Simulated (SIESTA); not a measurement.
# CuCl2 under changes of volume

One of the cells (46.505 Å³/atom); the others are scaled copies at fixed shape and fractional positions:

```
Cu Cl
1.0
    -2.25486    2.25486    6.85990
     2.25486   -2.25486    6.85990
     2.25486    2.25486   -6.85990
Cu Cl
1 2
Direct
  0.00000 0.00000 0.00000
  0.00000 0.50000 0.50000
  0.50000 0.00000 0.50000
```

Measurements of this composition are mostly on another form, of space group No. 12.

```yaml
Program: SIESTA 5.4.2
Functional: LDA
Potentials_or_basis: PseudoDojo 0.4 standard (LDA files)
Basis: DZP (energy shift 0.003 Ry; two zetas on semicore shells)
Grid_cutoff: 800 Ry
Energy_shift: 0.003 Ry
k_mesh: 8 × 8 × 8
Occupations: fermi-dirac, width 0.05 eV
Spin: no spin polarisation
```

| volume (Å³/atom) | energy over the lowest point (meV/atom) | pressure (GPa) |
| --- | --- | --- |
| 43.714 | 0.00 | 0.3 |
| 44.644 | 0.05 | -0.3 |
| 45.574 | 3.40 | -0.8 |
| 46.505 | 9.64 | -1.3 |
| 47.435 | 18.45 | -1.7 |
| 48.365 | 29.52 | -2.1 |
| 49.295 | ? | ? |

Problem. What does the run at 49.295 Å³/atom give?

Solution. Energy over the lowest point 42.57 meV/atom; pressure -2.4 GPa.

Worked out: A Birch-Murnaghan fit of order 3 (a polynomial in V^(-2/3)) to the other rows has its minimum at 44.16 Å³/atom with B0 = V·E''(V) = 29 GPa and B' = 4.9 at fixed shape and positions, which overstates the stiffness. It gives 42.59 meV/atom at 49.295 Å³/atom, against the run's 42.57, and -dE/dV = -2.4 GPa, against -2.4.

Energies are extrapolated to zero smearing.

Caveats: short orbitals over semicore shells can move pressures by several GPa; the basis of atomic orbitals isn't converged, which shifts pressures, moduli and gaps; an odd number of electrons without spin polarisation forces a metal; a magnetic or distorted state may lie lower; the run has no spin polarisation.

Time and hardware: 7 timed runs behind this (LDA single point; inputs of 3 atoms) took 59 s to 2 min of wall time each (median 1.7 min), on one thread of Intel Xeon at 2.5 GHz (Skylake/Cascade Lake). Launch command: `siesta < CuCl2.fdf > CuCl2.out 2>&1`. The hosts were shared with other jobs.
